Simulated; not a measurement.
# GaN (P6_3mc): further runs

Aim: see how the results for GaN move with the level of theory and the settings. Levels: LDA, PBEsol, PBE. Tasks: band structure, elastic constants.

Everything below comes from runs of the program. Logs are shortened: lines on timing, memory, paths and dates and some standing lists are left out, and cuts for length are marked.

**Experimental background.**

From “Studying electronic properties in GaN without electrical contacts using γ-γ vs e−-γ Perturbed Angular Correlations”, 2019, pmc:6823545, for a bulk crystal of GaN: band gap 3.503 ± 0.005 eV (direct).

The runs below are set against these values where they give the same quantity.

## Step 1: The crystal as given

The structure is hexagonal, space group P6_3mc (No. 186). Conventional cell: a = 3.180 Å, b = 3.180 Å, c = 5.166 Å, α = 90.00°, β = 90.00°, γ = 120.00°. Around Ga (site symmetry 3m) lie 4 N at 1.94 to 1.95 Å. N (site symmetry 3m) is surrounded by 4 Ga at 1.94 to 1.95 Å.

## Step 2: Band structure, LDA, spin-orbit coupling, no magnetisation

input.yaml reads:

```yaml
crystal:
  lattice:
    - [3.18, 0.0, 0.0]
    - [-1.59, 2.753960784, 0.0]
    - [0.0, 0.0, 5.166]
  atoms:
    - { symbol: Ga, position: [0.6666666667, 0.3333333333, 0.5] }
    - { symbol: Ga, position: [0.3333333333, 0.6666666667, 0.0] }
    - { symbol: "N", position: [0.6666666667, 0.3333333333, 0.875] }
    - { symbol: "N", position: [0.3333333333, 0.6666666667, 0.375] }
hamiltonian:
  xc: lda
  pseudopotentials: { kind: paw_fr }
magnetization:
  noncollinear: true
  spin_orbit: true
kpoints:
  mp_grid: { grid: [7, 7, 4] }
  band_path:
    path:
      - [[0.0, 0.0, 0.0], [0.5, 0.0, 0.0], [0.3333333333, 0.3333333333, 0.0], [0.0, 0.0, 0.0], [0.0, 0.0, 0.5], [0.5, 0.0, 0.5], [0.3333333333, 0.3333333333, 0.5], [0.0, 0.0, 0.5]]
      - [[0.5, 0.0, 0.5], [0.5, 0.0, 0.0]]
      - [[0.3333333333, 0.3333333333, 0.0], [0.3333333333, 0.3333333333, 0.5]]
    npoints: 14
scf:
  occupations: { method: fermi_dirac, width: 0.05 }
  n_extra_bands: 10
output:
  forces: true
  stress: true
  eigenvalues: true
  fatbands: true
```

Potentials or basis: built-in PAW.

Started as:

```sh
dft run input.yaml --threads 2 --pin off --max-ram 5632MiB --backend cpu --events-out ev --progress --plain --runs-dir out
```

The log of the run:

```text
Warning: RAYON_NUM_THREADS=2 ignored (pool sized by the plan → 2); use --threads N
scf.n_extra_bands = 10 over 36 filled bands (N_el = 36.0): the run solves 46 bands
Engine: dft, x86_64-unknown-linux-gnu
Pseudopotentials: kind: paw_fr
Pseudopotential: Ga, paw_fr, valence charge 13, recommended cutoff 420 eV (normal), Ga.paw#standard-fr
Pseudopotential: N, paw_fr, valence charge 5, recommended cutoff 420 eV (normal), N.paw#standard-fr
Functional definition: SPW92
  exchange = slater_x
  correlation = pw_c
non-collinear run that drives no moment, with spin-orbit: no starting moment large enough to seed its density (crystal.atoms[].spin), no starting occupations that ask for one, no magnetisation constraint and no magnetic field, so the semilocal B_xc is pinned to zero
Crystal: 4 atoms, lattice volume = 45.242 Å³
Basis set: ecut = 420 eV, 881 PW (Γ)
Bands: 46, of which v1, the nominal top of the filled ones, is band 36 counted from 1 (35 counted from 0)
Symmetry: 12 space group operations + 12 with time reversal
Magnetic group: BNS 186.204 (UNI 1434), of the structure as read, at distance tolerance 3.6e-5 Å
k-points: 24 of 196 (time reversal used)
Projection manifold: j_resolved (fully-relativistic pseudo-atomic orbitals)
Non-local potential: Ga, projectors of the file, l = 0: 2, l = 1: 4, l = 2: 6, l = 3: 2
Non-local potential: N, projectors of the file, l = 0: 2, l = 1: 4, l = 2: 2
PAW form: soft (Blöchl's): semilocal exchange-correlation on the pseudo side does not see the compensation charge
PAW frozen core: Ga, regenerated for the run's functional, and the local potential with it (the file was generated under x = pbe(κ = 0.804, μ = 0.2195149727645171), c = pbe(β = 0.06672455060314922))
PAW frozen core: N, regenerated for the run's functional, and the local potential with it (the file was generated under x = pbe(κ = 0.804, μ = 0.2195149727645171), c = pbe(β = 0.06672455060314922))
PAW one-centre angular grid: Ga, 590 points (default); XC on 64 Gauss nodes
PAW one-centre angular grid: N, 110 points (default); XC on 64 Gauss nodes
Initial density: superposition of atomic densities (chi_scale 0.1, normalization cell, long waves kept (reshape's long-wave potential 0.00 eV rms))
Initial wavefunctions: pseudopotential atomic-orbital guess
Functional: x = slater, c = lda
SCF iter   1: F=—  HF=-8165.561862 eV  |F-HF|=—  |Δ(HF+E_count)|=         —  Δρ=9.66e-2  dr2=4.11e0  dr2_m=0.00e0 (ungated)  ethr=3.10e-3  |M|=0.00e0 ∫|m|=0.00e0 μB  |m|>n=0.0e0 m-floor=0.0e0 τ_xc=0.0e0  β_m=0.30  ⟨swp⟩=5.7  Hψ=4672  notcnv=0  defer=4
preconditioner: auto → Resta (q_TF=auto, 2.626 Å⁻¹)  ε∞=4.6  [insulator: Δε(μ)=2.803 eV  Ē_g=17.541 eV  σ=0.050 eV  W_gap=1.00  n_scr=22 (ndim 8)  ℏωp=33.1 eV  f_vac=0.000  D(μ)=0.00/eV (n_scr^D=0)  ε∞_Penn≈4.6]
spin=Noncollinear: Resta preconditioning applied to the charge; magnetization (m_x, m_y, m_z) channels mix plain (no charge-response kernel on spin).
SCF iter   2: F=—  HF=-8164.702160 eV  |F-HF|=—  |Δ(HF+E_count)|=   8.60e-1  Δρ=5.54e-2  dr2=1.22e0  dr2_m=0.00e0 (ungated)  ethr=3.10e-3  |M|=0.00e0 ∫|m|=0.00e0 μB  |m|>n=0.0e0 m-floor=0.0e0 τ_xc=0.0e0  β_m=0.47  ⟨swp⟩=2.0  Hψ=1667  notcnv=0  defer=98
SCF iter   3: F=—  HF=-8164.354873 eV  |F-HF|=—  |Δ(HF+E_count)|=   3.47e-1  Δρ=1.96e-2  dr2=1.11e-1  dr2_m=0.00e0 (ungated)  ethr=3.10e-3  |M|=0.00e0 ∫|m|=0.00e0 μB  |m|>n=0.0e0 m-floor=0.0e0 τ_xc=0.0e0  β_m=0.69  ⟨swp⟩=2.0  Hψ=1426  notcnv=0  defer=98
SCF iter   4: F=—  HF=-8164.320320 eV  |F-HF|=—  |Δ(HF+E_count)|=   3.46e-2  Δρ=2.70e-3  dr2=3.84e-3  dr2_m=0.00e0 (ungated)  ethr=3.08e-4  |M|=0.00e0 ∫|m|=0.00e0 μB  |m|>n=0.0e0 m-floor=0.0e0 τ_xc=0.0e0  β_m=0.66  ⟨swp⟩=3.0  Hψ=2126  notcnv=0  defer=98
SCF iter   5: F=—  HF=-8164.319054 eV  |F-HF|=—  |Δ(HF+E_count)|=   1.27e-3  Δρ=2.00e-3  dr2=1.08e-3  dr2_m=0.00e0 (ungated)  ethr=1.07e-5  |M|=0.00e0 ∫|m|=0.00e0 μB  |m|>n=0.0e0 m-floor=0.0e0 τ_xc=0.0e0  β_m=0.78  ⟨swp⟩=2.0  Hψ=1968  notcnv=0  defer=98
SCF iter   6: F=—  HF=-8164.319164 eV  |F-HF|=—  |Δ(HF+E_count)|=   1.09e-4  Δρ=4.07e-4  dr2=4.89e-5  dr2_m=0.00e0 (ungated)  ethr=3.00e-6  |M|=0.00e0 ∫|m|=0.00e0 μB  |m|>n=0.0e0 m-floor=0.0e0 τ_xc=0.0e0  β_m=0.89  ⟨swp⟩=2.0  Hψ=1414  notcnv=0  defer=98
SCF iter   7: F=—  HF=-8164.319181 eV  |F-HF|=—  |Δ(HF+E_count)|=   1.71e-5  Δρ=6.51e-5  dr2=1.67e-6  dr2_m=0.00e0 (ungated)  ethr=1.36e-7  |M|=0.00e0 ∫|m|=0.00e0 μB  |m|>n=0.0e0 m-floor=0.0e0 τ_xc=0.0e0  β_m=0.94  ⟨swp⟩=1.4  Hψ=1158  notcnv=0  defer=98
SCF iter   8: F=-8164.319182 eV  HF=-8164.319182 eV  |F-HF|=1.06e-8  |Δ(HF+E_count)|=   9.03e-7  Δρ=7.36e-6  dr2=2.19e-8  dr2_m=0.00e0 (ungated)  ethr=2.78e-10  |M|=0.00e0 ∫|m|=0.00e0 μB  |m|>n=0.0e0 m-floor=0.0e0 τ_xc=0.0e0  ⟨swp⟩=8.6  Hψ=5137  notcnv=0
SCF 1 converged in 8 iterations: F = -8164.319182 eV  dr2 = 2.19e-8
NSCF: frozen V_eff on 129 k-points
SCF converged after 8 iterations
Magnetization: |M| = 0.0000 μB,  M = (+0.0000, +0.0000, +0.0000) μB
Absolute magnetization: 0.0000 μB (∫|m|)
  site 0: m = (+0.0000, +0.0000, +0.0000) μB, |m| = 0.0000 μB  (R = 0.80 Å)
  site 1: m = (+0.0000, +0.0000, +0.0000) μB, |m| = 0.0000 μB  (R = 0.80 Å)
  site 2: m = (+0.0000, +0.0000, +0.0000) μB, |m| = 0.0000 μB  (R = 0.80 Å)
  site 3: m = (+0.0000, +0.0000, +0.0000) μB, |m| = 0.0000 μB  (R = 0.80 Å)
Free energy (F): -8164.319182 eV
Harris-Foulkes:  -8164.319182 eV  (|F-HF|=1.06e-8)
Internal energy: -8164.319182 eV  (E = F + TS)
E sigma→0 (E₀):  -8164.319182 eV
Fermi energy:    10.492648 eV
--- Per-component energies (eV) ---
  E_band       = -20.335284
  E_kinetic    = 494.165414
  E_local      = -3895.522476  (includes V_loc(G=0)·N_el)
  E_nonlocal   = 955.509032
  E_hartree    = 1788.239646
  E_xc         = -255.720266
  E_vxc        = -268.468751  (∫ρ·V_xc dr)
  E_paw        = -4070.791755  (= ΣΔE_a)
  E_vpaw       = -882.496790  (= ΣTr[D̂ρ^β])
  E_aug_tail   = 0.000022  (compensation charges beyond the density's cutoff)
  E_ewald      = -3183.826728
  E_core_change = 3.627928  (= ΣΔE_core)
  E_smearing   = -0.000000  (= −TS)
  E_closure    = 0.000000  (closes the sum)
  Σ components = -8164.319182   (vs F -8164.319182, Δ=0.00e0)
--- Forces (eV/Å), atoms counted from 1 ---
  atom   1  Ga     0.00000000    -0.00000000    -0.12584721
  atom   2  Ga     0.00000000     0.00000000    -0.12584721
  atom   3  N      0.00000000    -0.00000000     0.12585831
  atom   4  N      0.00000000     0.00000000     0.12585831
  max |Σ_I F_I| component: 2.22e-5 eV/Å
--- Stress (GPa, compression-positive) ---
       -5.199854       0.000000      -0.000000
        0.000000      -5.199854       0.000000
       -0.000000       0.000000      -3.084470
  P = ⅓ Tr σ = -4.4947 GPa (-44.947 kbar)
--- Band table (eV; the first three rows and the last of 24) ---
  k-point 0: bands = ["-6.4614", "-6.4614", "-5.5869", "-5.5869", "-4.3078", "-4.3078", "-4.3003", "-4.3003", "-4.2613", "-4.2613", "-3.9328", "-3.9328", "-3.9089", "-3.9089", "-3.7993", "-3.7993", "-3.7540", "-3.7540", "-3.7337", "-3.7337", "-3.6031", "-3.6031", "-2.3309", "-2.3309", "2.2551", "2.2551", "8.3934", "8.3934", "8.4211", "8.4211", "9.4183", "9.4183", "9.4794", "9.4794", "9.4855", "9.4855", "11.4547", "11.4547", "13.6771", "13.6771", "18.5805", "18.5805", "19.0948", "19.0948", "19.3197", "19.3197"]
  k-point 1: bands = ["-6.2808", "-6.2808", "-5.6453", "-5.6453", "-4.3037", "-4.3037", "-4.2708", "-4.2708", "-4.2563", "-4.2563", "-3.9585", "-3.9585", "-3.9152", "-3.9152", "-3.7913", "-3.7913", "-3.7329", "-3.7329", "-3.7123", "-3.7123", "-3.6202", "-3.6202", "-2.9267", "-2.9267", "3.3630", "3.3630", "7.9329", "7.9329", "8.5437", "8.5437", "8.5695", "8.5695", "9.3114", "9.3114", "9.3226", "9.3226", "12.6168", "12.6168", "13.7905", "13.7905", "18.1917", "18.1917", "18.8789", "18.8789", "19.2599", "19.2599"]
  k-point 2: bands = ["-5.8950", "-5.8950", "-5.8950", "-5.8950", "-4.2899", "-4.2899", "-4.2899", "-4.2899", "-4.0931", "-4.0931", "-4.0931", "-4.0931", "-3.8335", "-3.8335", "-3.8335", "-3.8335", "-3.6641", "-3.6641", "-3.6641", "-3.6641", "-3.5996", "-3.5996", "-3.5996", "-3.5996", "5.5956", "5.5956", "5.5956", "5.5956", "8.9201", "8.9201", "8.9201", "8.9201", "8.9399", "8.9399", "8.9399", "8.9399", "13.7107", "13.7107", "13.7107", "13.7107", "17.8527", "17.8527", "17.8527", "17.8527", "19.6679", "19.6679"]
  k-point 23: bands = ["-5.4725", "-5.4725", "-5.4118", "-5.4118", "-4.2336", "-4.2336", "-4.1520", "-4.1520", "-4.0482", "-4.0482", "-3.9120", "-3.9120", "-3.7885", "-3.7885", "-3.7277", "-3.7277", "-3.6664", "-3.6664", "-3.6373", "-3.6373", "-2.0321", "-2.0321", "-1.9509", "-1.9509", "3.2213", "3.2213", "3.2281", "3.2281", "5.4900", "5.4900", "5.5404", "5.5404", "7.8949", "7.8949", "7.9079", "7.9079", "15.5043", "15.5043", "15.5308", "15.5308", "17.0593", "17.0593", "17.0923", "17.0923", "18.3457", "18.3457"]
```

Wall time 46 s (2 threads of Intel Xeon at 2.50GHz (Skylake/Cascade Lake), shared host); peak memory 0.56 GiB.

Results:

```
Free energy             : -8164.3192 eV
Pressure                : -4.5 GPa
Largest force           : 0.126 eV/Å
Band gap on the k mesh  : 1.97 eV, direct
Band gap along the path : 1.97 eV, direct
```

Forces in eV/Å, atoms in the order of the input:
```
Ga   0.000  0.000 -0.126
Ga   0.000  0.000 -0.126
N    0.000  0.000  0.126
N    0.000  0.000  0.126
```

Stress tensor (GPa, compression positive):
```
-5.20  0.00  0.00
 0.00 -5.20  0.00
 0.00  0.00 -3.08
```

Levels at the corners of the path, in eV from the valence-band top:
```csv
point,band 33,band 34,band 35,band 36,band 37,band 38,band 39,band 40
Γ,-0.01,-0.01,0.00,0.00,1.97,1.97,4.19,4.19
M,-2.31,-2.31,-1.00,-1.00,4.91,4.91,5.52,5.52
K,-3.08,-3.06,-2.75,-2.75,4.97,4.97,7.73,7.73
Γ,-0.01,-0.01,0.00,0.00,1.97,1.97,4.19,4.19
A,-0.55,-0.55,-0.55,-0.55,4.23,4.23,4.23,4.23
L,-1.94,-1.94,-1.94,-1.94,4.31,4.31,4.31,4.31
H,-1.53,-1.53,-1.53,-1.53,6.36,6.36,6.39,6.39
A,-0.55,-0.55,-0.55,-0.55,4.23,4.23,4.23,4.23
L,-1.94,-1.94,-1.94,-1.94,4.31,4.31,4.31,4.31
M,-2.31,-2.31,-1.00,-1.00,4.91,4.91,5.52,5.52
K,-3.08,-3.06,-2.75,-2.75,4.97,4.97,7.73,7.73
H,-1.53,-1.53,-1.53,-1.53,6.36,6.36,6.39,6.39
```

Caveat: the pressure holds a Pulay correction of +0.6 GPa for the finite cutoff; the PAW data sets come from PBE, with cores solved anew for the run's functional, which leaves a small shift of forces and pressure.

## Step 3: Band structure, PBEsol

Changes to input.yaml since step 2:

```diff
@@ -11,9 +11,6 @@
 hamiltonian:
-  xc: lda
-  pseudopotentials: { kind: paw_fr }
-magnetization:
-  noncollinear: true
-  spin_orbit: true
+  xc: pbesol
+  pseudopotentials: { kind: paw }
 kpoints:
-  mp_grid: { grid: [7, 7, 4] }
+  mp_grid: { grid: [10, 10, 5] }
   band_path:
@@ -31,2 +28,6 @@
   eigenvalues: true
-  fatbands: true
+  fatbands: false
+  write_density: true
+  write_potential: true
+  elf: true
+  volumetric_format: npy
```

Potentials or basis: built-in PAW.

Started as:

```sh
dft run input.yaml --threads 2 --pin off --max-ram 5632MiB --backend cpu --events-out ev --progress --plain --runs-dir out
```

It took 11 s on 2 threads of Intel Xeon at 2.50GHz (Skylake/Cascade Lake), shared host; peak memory 0.4 GiB.

Results (log left out):

| Property | Result |
| --- | --- |
| Free energy | -8245.6916 eV |
| Pressure | 1.0 GPa |
| Largest force | 0.133 eV/Å |
| Band gap on the k mesh | 1.91 eV, direct |
| Band gap along the path | 1.91 eV, direct |

Forces in eV/Å, atoms in the order of the input:
```
Ga   0.000  0.000 -0.133
Ga   0.000  0.000 -0.133
N    0.000  0.000  0.133
N    0.000  0.000  0.133
```

Stress tensor (GPa, compression positive):
```
0.33 0.00 0.00
0.00 0.33 0.00
0.00 0.00 2.43
```

Levels at the corners of the path, in eV from the valence-band top:
```
point  band 14  band 15  band 16  band 17  band 18  band 19  band 20  band 21  band 22  band 23
    Γ    -1.07    -1.07    -0.06     0.00     0.00     1.91     4.22     9.15     9.82     9.82
    M    -5.34    -4.33    -2.81    -2.31    -1.00     4.94     5.53     5.96     8.61    10.28
    K    -5.40    -5.40    -3.08    -3.08    -2.75     4.97     7.83     7.83     8.31     9.82
    Γ    -1.07    -1.07    -0.06     0.00     0.00     1.91     4.22     9.15     9.82     9.82
    A    -3.91    -0.55    -0.55    -0.55    -0.55     4.22     4.22     8.43     8.43    10.34
    L    -6.71    -1.98    -1.98    -1.95    -1.95     4.31     4.31     7.75     7.75     9.91
    H    -6.26    -4.29    -4.29    -1.52    -1.52     6.40     6.40     7.20     7.20     9.03
    A    -3.91    -0.55    -0.55    -0.55    -0.55     4.22     4.22     8.43     8.43    10.34
    L    -6.71    -1.98    -1.98    -1.95    -1.95     4.31     4.31     7.75     7.75     9.91
    M    -5.34    -4.33    -2.81    -2.31    -1.00     4.94     5.53     5.96     8.61    10.28
    K    -5.40    -5.40    -3.08    -3.08    -2.75     4.97     7.83     7.83     8.31     9.82
    H    -6.26    -4.29    -4.29    -1.52    -1.52     6.40     6.40     7.20     7.20     9.03
```

Caveat: the pressure holds a Pulay correction of +0.5 GPa for the finite cutoff; the PAW data sets come from PBE, with cores solved anew for the run's functional, which leaves a small shift of forces and pressure.

## Step 4: Elastic constants, PBE

input.yaml reads:

```yaml
crystal:
  lattice:
    - [3.18, 0.0, 0.0]
    - [-1.59, 2.753960784, 0.0]
    - [0.0, 0.0, 5.166]
  atoms:
    - { symbol: Ga, position: [0.6666666667, 0.3333333333, 0.5] }
    - { symbol: Ga, position: [0.3333333333, 0.6666666667, 0.0] }
    - { symbol: "N", position: [0.6666666667, 0.3333333333, 0.875] }
    - { symbol: "N", position: [0.3333333333, 0.6666666667, 0.375] }
hamiltonian:
  xc: pbe
  pseudopotentials: { kind: paw }
kpoints:
  mp_grid: { grid: [7, 7, 4] }
scf:
  occupations: { method: fixed }
output:
  forces: true
  stress: true
elastic:
  mode: relaxed_ion
  stencil: two_point
```

Started as:

```sh
dft run input.yaml --threads 2 --pin off --max-ram 5632MiB --backend cpu --events-out ev --progress --plain --runs-dir out
```

It took 2.4 min on 2 threads of Intel Xeon at 2.50GHz (Skylake/Cascade Lake), shared host; peak memory 0.41 GiB.

It converged, with:

```yaml
Free_energy: -8335.7966 eV
Pressure: 7.3 GPa
Band_gap_on_the_k_mesh: 1.98 eV, direct
Voigt_bulk_modulus: 204 GPa
```

Stress tensor (GPa, compression positive):
```
7.01 0.00 0.00
0.00 7.01 0.00
0.00 0.00 7.81
```

Levels at points of the mesh, in eV from the valence-band top:
```tsv
k point	band 16	band 17	band 18	band 19	band 20	band 21
(0.00, 0.00, 0.00)	-0.02	0.00	0.00	1.98	4.29	9.27
(0.00, 0.00, -0.50)	-0.54	-0.54	-0.54	4.30	4.30	8.54
```

Elastic tensor in Voigt notation (GPa, in the Cartesian axes of the cell as first typed):
```
357 145 109   0   0   0
145 357 109   0   0   0
109 109 395   0   0   0
  0   0   0  90   0   0
  0   0   0   0  90   0
  0   0   0   0   0 106
```

Caveat: the cell is more than 3 GPa from zero pressure, which shifts response properties; odd divisions of the mesh miss points on the zone boundary, where band edges often lie, so the gap on the mesh can be too wide; the pressure holds a Pulay correction of +0.5 GPa for the finite cutoff.

## Step 5: Summary

```csv
task,level,spin,k mesh,smearing,points for each segment of the path,atoms under strain,gap on the mesh (eV),pressure (GPa),largest force (eV/Å)
band structure,LDA,"SOC, no magnetisation",7 × 7 × 4,fermi-dirac 0.05 eV,14,-,1.97,-4.5,0.13
band structure,PBEsol,off,10 × 10 × 5,fermi-dirac 0.05 eV,14,-,1.91,1.0,0.13
elastic constants,PBE,off,7 × 7 × 4,fixed,-,relaxed,1.98,7.3,-
```

Alike in all rows: potentials or basis built-in PAW; cell as given; cutoff (eV) 420.

The pressure there spans -4.5 GPa (LDA) to 7.3 GPa (PBE); a positive pressure means that this level wants a larger cell, a negative one a smaller.

Caveats: the PAW data sets come from PBE, with cores solved anew for the run's functional, which leaves a small shift of forces and pressure (some runs); the cell is more than 3 GPa from zero pressure, which shifts response properties (some runs); odd divisions of the mesh miss points on the zone boundary, where band edges often lie, so the gap on the mesh can be too wide (some runs).

Absolute energies hang on the potentials; compare differences alone.

## Step 6: Comparison with measurements

Step 2. Measured gap of GaN: 3.503 eV (direct; quoted in “Studying electronic properties in GaN without electrical contacts using γ-γ vs e−-γ Perturbed Angular Correlations”, 2019, pmc:6823545). This calculation gives 1.97 eV (-1.53 eV). The value is that of LDA, without temperature or zero-point motion. Semilocal functionals fall short of measured gaps as a rule.

Step 3. Against the measured gap of GaN, 3.503 eV (direct; quoted in “Studying electronic properties in GaN without electrical contacts using γ-γ vs e−-γ Perturbed Angular Correlations”, 2019, pmc:6823545), the calculated 1.91 eV is off by -1.60 eV. Spin-orbit coupling on Ga is left out. The value is that of PBEsol, without temperature or zero-point motion. Semilocal functionals fall short of measured gaps as a rule.

Step 4. A measured gap of GaN is 3.503 eV (direct; quoted in “Studying electronic properties in GaN without electrical contacts using γ-γ vs e−-γ Perturbed Angular Correlations”, 2019, pmc:6823545); the calculated 1.98 eV misses it by -1.53 eV. Spin-orbit coupling on Ga is left out. The value is that of PBE, without temperature or zero-point motion. Semilocal functionals fall short of measured gaps as a rule.
